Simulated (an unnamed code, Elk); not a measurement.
# TiB: eigenvalues along the path

```yaml
crystal:
  lattice:
    - [0.00000, 2.10100, 2.10100]
    - [2.10100, 0.00000, 2.10100]
    - [2.10100, 2.10100, 0.00000]
  atoms:
    - { symbol: Ti, position: [0.75000, 0.75000, 0.75000] }
    - { symbol: B, position: [0.00000, 0.00000, 0.00000] }
```

Atoms are numbered in the order listed.

The cell is a database entry far from equilibrium at this level of theory, probably a faulty or high-pressure entry; it serves as a test geometry alone. It is an old determination, and later ones may differ.

Spin polarisation is left out, and whether a magnetic state lies lower isn't shown here.

Theory: Elk 11.2.3 with local patches, DFT, PBE, all-electron APW+lo, Dirac cores, scalar-relativistic bands with second-variational spin-orbit coupling.

Settings: a Γ-centred 12×12×12 k mesh, Fermi–Dirac smearing of 0.0816 eV, R·Kmax = 8 on the mean sphere radius, lmax = 10, no spin polarisation; the unnamed code's LAPW agrees with Elk's plain run of this crystal in finding no gap (where the two part, Elk's levels and gaps are left out); second-variational spin–orbit splittings of p shells run somewhat low.

Path points, in fractions of the reciprocal vectors: Γ (0.000, 0.000, 0.000), X (-0.500, -0.500, 0.000), U (-0.375, -0.375, 0.250), K (-0.375, 0.000, 0.375), L (0.000, 0.000, 0.500), W (-0.500, -0.250, 0.250). Levels in eV from the Fermi level; bands 9 to 26, counted from the lowest band of the run. The gap is zero.

```
# k(1/Å) point b9 b10 b11 b12 b13 b14 b15 b16 b17 b18 b19 b20 b21 b22 b23 b24 b25 b26
0.000 Γ -8.93 -8.93 -1.94 -1.94 -1.94 -1.94 -1.93 -1.93 3.30 3.30 3.30 3.30 12.34 12.34 12.80 12.80 12.80 12.80
0.299 - -8.56 -8.56 -2.17 -2.17 -1.73 -1.73 -1.72 -1.72 2.85 2.85 3.43 3.43 12.51 12.51 12.53 12.53 12.54 12.54
0.598 - -7.56 -7.56 -2.72 -2.72 -1.11 -1.11 -1.09 -1.09 1.82 1.82 3.77 3.77 11.31 11.31 11.34 11.34 12.15 12.15
0.897 - -6.27 -6.27 -3.37 -3.37 -0.10 -0.10 -0.07 -0.07 0.95 0.95 4.22 4.22 9.26 9.26 9.31 9.31 10.66 10.66
1.196 - -5.19 -5.19 -3.95 -3.95 0.82 0.82 1.14 1.14 1.16 1.16 4.61 4.61 7.18 7.18 7.22 7.22 8.63 8.63
1.495 X -4.70 -4.70 -4.31 -4.31 1.06 1.06 1.88 1.88 1.91 1.91 4.77 4.77 6.14 6.14 6.15 6.15 7.60 7.60
1.672 - -4.58 -4.57 -4.30 -4.28 0.91 0.91 1.72 1.72 1.93 1.97 4.56 4.58 5.83 5.85 6.52 6.54 7.92 7.93
1.848 - -4.31 -4.31 -4.19 -4.17 0.59 0.61 1.28 1.29 1.86 1.88 4.19 4.21 5.68 5.70 7.36 7.38 8.26 8.28
2.024 U -4.33 -4.29 -3.74 -3.73 0.01 0.05 0.76 0.77 1.92 1.92 3.77 3.79 6.09 6.09 8.24 8.25 8.38 8.39
2.253 - -4.35 -4.31 -3.44 -3.44 -0.60 -0.58 0.82 0.86 1.87 1.87 3.91 3.93 6.04 6.05 7.99 8.01 9.06 9.08
2.482 - -4.36 -4.31 -3.23 -3.21 -1.02 -1.01 0.96 1.00 1.72 1.72 4.18 4.19 5.82 5.83 7.97 7.98 9.37 9.39
2.711 - -4.35 -4.31 -3.44 -3.44 -0.60 -0.58 0.82 0.86 1.87 1.87 3.91 3.93 6.04 6.05 7.99 8.01 9.06 9.08
2.940 K -4.33 -4.29 -3.74 -3.73 0.01 0.05 0.76 0.77 1.92 1.92 3.77 3.79 6.09 6.09 8.24 8.25 8.38 8.39
3.257 - -4.78 -4.75 -2.82 -2.80 -1.44 -1.42 -0.09 -0.08 2.97 2.99 3.37 3.39 6.76 6.78 8.22 8.23 10.29 10.30
3.574 - -5.96 -5.95 -2.50 -2.49 -1.71 -1.71 -0.75 -0.75 2.43 2.44 4.43 4.43 7.17 7.17 9.92 9.93 11.95 11.97
3.891 - -7.41 -7.41 -2.44 -2.44 -1.45 -1.45 -1.33 -1.32 2.48 2.49 3.55 3.56 10.06 10.07 11.33 11.33 12.94 12.96
4.208 - -8.52 -8.52 -2.12 -2.12 -1.77 -1.77 -1.73 -1.73 2.98 2.99 3.29 3.30 12.10 12.11 12.31 12.33 13.02 13.03
4.526 Γ -8.93 -8.93 -1.94 -1.94 -1.94 -1.94 -1.93 -1.93 3.30 3.30 3.30 3.30 12.34 12.34 12.80 12.80 12.80 12.80
4.785 - -8.65 -8.65 -2.05 -2.05 -1.82 -1.82 -1.81 -1.81 3.19 3.19 3.19 3.19 12.09 12.09 12.85 12.86 12.86 12.86
5.044 - -7.89 -7.89 -2.32 -2.32 -1.54 -1.54 -1.53 -1.53 3.05 3.05 3.05 3.06 10.58 10.58 12.67 12.68 12.68 12.69
5.303 - -6.85 -6.85 -2.54 -2.54 -1.31 -1.31 -1.30 -1.30 3.25 3.25 3.25 3.27 8.57 8.57 11.86 11.86 11.86 11.88
5.562 - -5.95 -5.95 -2.56 -2.56 -1.25 -1.24 -1.23 -1.23 3.83 3.83 3.84 3.85 6.75 6.75 10.70 10.70 10.71 10.73
5.821 L -5.60 -5.60 -2.48 -2.48 -1.25 -1.25 -1.24 -1.24 4.20 4.20 4.22 4.22 5.97 5.97 10.11 10.11 10.13 10.13
6.085 - -5.38 -5.36 -2.57 -2.55 -1.37 -1.36 -0.98 -0.97 4.00 4.01 4.26 4.27 5.66 5.67 9.90 9.91 10.04 10.06
6.349 - -4.85 -4.81 -2.85 -2.83 -1.44 -1.43 -0.16 -0.13 3.01 3.03 4.32 4.34 5.54 5.56 9.10 9.12 9.80 9.81
6.614 - -4.36 -4.31 -3.23 -3.21 -1.02 -1.01 0.96 1.00 1.72 1.72 4.18 4.19 5.82 5.83 7.97 7.98 9.37 9.39
6.878 W -4.16 -4.11 -3.41 -3.41 -0.14 -0.14 0.14 0.15 2.23 2.30 3.82 3.84 5.95 5.95 7.43 7.45 9.10 9.13
7.127 - -4.20 -4.16 -3.84 -3.84 0.33 0.33 0.51 0.51 2.17 2.24 3.94 3.96 5.94 5.94 7.09 7.11 8.88 8.91
7.376 - -4.45 -4.45 -4.28 -4.26 0.77 0.78 1.50 1.51 2.01 2.06 4.37 4.40 5.98 5.98 6.45 6.47 8.21 8.23
7.626 X -4.70 -4.70 -4.31 -4.31 1.06 1.06 1.88 1.88 1.91 1.91 4.77 4.77 6.14 6.14 6.15 6.15 7.60 7.60
```

Wall times with 2 atoms in the input: unnamed code, 17 s on one thread (processor not recorded). The unnamed code was a development build.
